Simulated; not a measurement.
# Structures of ReB2: which is lowest?

Plane-wave DFT with scalar-relativistic PAW potentials, cutoff 420 eV, Γ-centred meshes chosen by cell and gap, Gaussian smearing with energies taken to zero width. Every cell was relaxed (cell and atoms) in a run of its own, within the symmetry of its start. Functional: PBE.

Relaxed structures (starts from databases or built by putting these elements on another compound's sites):
A. P6_3/mmc, 6 atoms in the computed cell, a = 2.910 Å, c = 7.497 Å; sites (symmetry × multiplicity) Re -6m2 × 2, B 3m. × 4; start: database
B. P-62m, 9 atoms in the computed cell, a = 5.934 Å, c = 2.982 Å; sites (symmetry × multiplicity) Re -6.. × 2 + -62m × 1, B m2m × 3 + m2m × 3; start: built

Task: Rank them by energy. Could pressure change the order?

Result:
```csv
structure,group,E − E(lowest) (meV/atom),V (Å³/atom),gap on mesh (eV)
A,P6_3/mmc,0.0,9.16,0.00
B,P-62m,527,10.11,0.00
```

A is lowest, 527 meV/atom under B. The lowest is also the densest of these, so pressure wouldn't bring one of the others in at first order. Other structures may lie lower than all of these, and vibrations aren't counted.

Spin-orbit coupling is left out, which matters for the bands of heavy elements.

Cost: of two timed runs behind this (PBE cell relaxation; inputs of 6 to 9 atoms), the shorter took 17 s of wall time and the longer 51 s, on 1 to 2 threads of Intel Xeon 6975P-C (Granite Rapids) or Intel Xeon Platinum 8488C (Sapphire Rapids). The hosts were shared, and the program was a development build.
